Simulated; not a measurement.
## ZrZnN2 (P3m1), axial (c/a) deformation path

Method: DFT LDA, scalar-relativistic, plane waves, PAW. Settings: plane waves to 420 eV, k-mesh 12×12×6 (Γ-centred), Gaussian smearing 0.05 eV. No spin polarisation. Energies are free energies at this smearing, counted from the undisturbed cell; pressure is positive in compression.

The starting cell (as given, not relaxed at this level; it stands at -8.6 GPa, and it needn't be the usual structure):

```xyz
4
Lattice="3.2813 0.0000 0.0000 -1.6406 2.8417 0.0000 0.0000 0.0000 5.2823" Properties=species:S:1:pos:R:3 pbc="T T T"
Zr   -1.6406    2.8417    0.0113
Zn    1.6406    0.9472    2.3772
N     0.0000    1.8944    1.3760
N     1.6406    0.9472    4.3173
```

At fixed volume and fractional coordinates, lengths along (0.000, 0.000, 1.000) are scaled against those across it; ρ is that ratio over its starting value. At -9 GPa the given cell is far from its own equilibrium, so these figures belong to a strongly strained crystal.

```csv
ρ,ΔE (meV/atom),gap on the mesh (eV)
0.800,375.1,1.49
0.850,195.4,1.94
0.920,48.7,2.10
0.960,10.5,2.12
1.000,0.0,2.03
1.050,20.4,1.80
1.100,72.5,1.54
1.200,251.9,0.74
1.300,506.1,0.00
```

Where the gap reads zero the k-mesh, chosen for the insulator, is on the coarse side.

Run times: 9 of the runs behind this (LDA single point; inputs of 4 atoms) needed 3.1 to 3.8 s of wall time each (median 3.2 s), on one thread (processor not recorded). The program was a development build.
